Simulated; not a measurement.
# NiHg: strain energy, fitted

NiHg, Pm-3m, a = 3.089 Å. The structure is a COD entry; whether it is the stable form wasn't checked. The program: PBEsol, PAW, 420 eV, Γ-centred 14×14×14 mesh on 2 atoms, Gaussian smearing 0.10 eV; no spin polarisation. Series: strain along c alone, the other axes held, atoms fixed by symmetry; x is the strain in per cent. y is the free energy over the unstrained cell, V0 = 14.737 Å³/atom.

| x (%) | y (meV/atom) |
| --- | --- |
| -6.0 | ? |
| -4.0 | 12.78 |
| -2.0 | 3.04 |
| 0.0 | 0.00 |
| 2.0 | 2.74 |
| 4.0 | 10.41 |
| 6.0 | 22.39 |

**Question.** Fit y = c2 x² + c3 x³ to the other rows, turn c2 into a modulus, and predict the missing energy.

**Answer.** Least squares on the rows shown. y = 0.72681 x² − 0.017635 x³. In eV per unit strain² c2 is 7.268; this is C33 with relaxed ions (E = ½ C33 V0 ε²): 2 × 7.268 × 160.2 / (14.737) = 158 GPa. At x = -6.0 the fit asked for gives 29.97 meV/atom. The run gave 30.30 meV/atom, so the fit is 0.33 meV/atom too low, 1.1 % of the span of the series, against an rms of 0.05 meV/atom on the fitted rows. The row lies outside the fitted range. With a term in x⁴ added, a fit to the same known rows predicts 30.38 meV/atom, so most of the miss is curvature that the known rows already hold.

Spin polarisation was left out, and a magnetic state may lie lower. Spin–orbit coupling is left out, which can shift energies with elements as heavy as these.

Timing: 7 of the runs behind this (PBEsol single point; inputs of 2 atoms) took 6.5 to 8.3 s of wall time each (median 6.7 s), on one thread (processor not recorded). The program was a development build.
